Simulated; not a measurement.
FeSe2 (Pnnm) from a database of computed structures, relaxed with r2SCAN. The symmetry is Pnnm (No. 58, orthorhombic); a = 4.783 Å, b = 5.759 Å, c = 3.583 Å in the conventional setting, 16.45 Å³ an atom. Fe is surrounded by 6 Se at 2.36–2.38 Å; Se is surrounded by 3 Fe at 2.36–2.38 Å and 1 Se at 2.53 Å.

The axes x, y and z are those of this cell:
```
Fe Se
1.0
     4.78256    0.00000    0.00000
     0.00000    5.75935    0.00000
     0.00000    0.00000    3.58294
Fe Se
2 4
Direct
  0.00000 0.00000 0.00000
  0.50000 0.50000 0.50000
  0.21340 0.36973 0.00000
  0.78660 0.63027 0.00000
  0.71340 0.13027 0.50000
  0.28660 0.86973 0.50000
```

Unstrained: The PBE gap is indirect, 0.341 eV (Γ–X (0.74 of the way from Γ) to T), below the direct gap of 0.859 eV at k = (0, -1/2, 3/8). The r2SCAN gap is indirect, 0.791 eV (Γ–X (0.74 of the way from Γ) to T), below the direct gap of 1.372 eV at k = (1/3, 1/4, 1/4). The HSE06 gap is indirect, 1.694 eV (Γ–X (0.74 of the way from Γ) to Y), below the direct gap of 2.205 eV at Γ–X (0.74 of the way from Γ). Meshes: PBE 6×4×8, r2SCAN 6×4×8, HSE06 4×4×4. Strains are changes of length per length, and xy shears are angles. After each strain the atoms were relaxed again with r2SCAN in this cell and within any symmetry left, so distortions that break it or need a larger cell weren't tested; points keep the names that they have in the unstrained zone. Calculated for a static, non-magnetic cell.

Q: Apply xy shear, engineering strain (angle) -2.94 %. How far does the gap move, against the unstrained cell?

A: PBE: the gap goes from 0.341 to 0.325 eV (-0.016 eV); the edges go from Γ–X (0.74) → T to (0.370, 0.016, 0) → T. r2SCAN: the gap goes from 0.791 to 0.784 eV (-0.007 eV); the edges go from Γ–X (0.74) → T to (0.370, 0.016, 0) → T. HSE06: the gap goes from 1.694 to 1.607 eV (-0.087 eV); the edges go from Γ–X (0.74) → Y to (0.370, 0.016, 0) → Y. The r2SCAN energy rises by 5.2 meV an atom.

Q: Apply biaxial +4.32 % in x and y, z held. How far does the gap move, against the unstrained cell?

A: PBE: the gap goes from 0.341 to 0.143 eV (-0.198 eV); the edges go from Γ–X (0.74) → T to Γ–X (0.76) → T; so small a gap is at the limit of these settings. r2SCAN: the gap goes from 0.791 to 0.586 eV (-0.205 eV); the edges go from Γ–X (0.74) → T to Γ–X (0.76) → T. HSE06: the gap goes from 1.694 to 1.481 eV (-0.213 eV); the edges go from Γ–X (0.74) → Y to Γ–X (0.76) → Y. The r2SCAN energy rises by 53.6 meV an atom.

Q: Estimate what uniaxial +0.95 % along y, other directions held does to the gap.

A: PBE: the gap goes from 0.341 to 0.334 eV (-0.007 eV); the edges go from Γ–X (0.74) → T to Γ–X (0.75) → T. r2SCAN: the gap goes from 0.791 to 0.787 eV (-0.004 eV); the edges go from Γ–X (0.74) → T to Γ–X (0.75) → T. HSE06: the gap goes from 1.694 to 1.698 eV (+0.004 eV); the edges go from Γ–X (0.74) → Y to Γ–X (0.75) → Γ–Y (0.50). The r2SCAN energy rises by 1.4 meV an atom.

The runs are scalar-relativistic, without spin-orbit coupling.

Where an edge lies off the special points, it is a point of the mesh or the k point where a search put PBE's edge or least direct gap, reused for the other functionals, whose own edges may lie a little apart.

Coordinates of k points refer to the reciprocal vectors of the primitive cell of the runs.

The meshes of the hybrids are coarse, so their gaps aren't converged to the digits shown.

Wall times with 6 atoms in the input: PBE single point (4 runs), 4.7 to 6.1 s each; r2SCAN single point (4 runs), 13 to 16 s each; HSE06 single point (4 runs), 2 to 2.2 min each. They ran on 4 threads of Arm Neoverse V2. Launch command: `dft run input.yaml --threads 4 --pin off --max-ram 4608MiB --backend cpu --events-out ev --progress --plain --runs-dir out`. The times give a sense of scale, and aren't a controlled comparison. The hosts were shared with other jobs. The program was a development build.
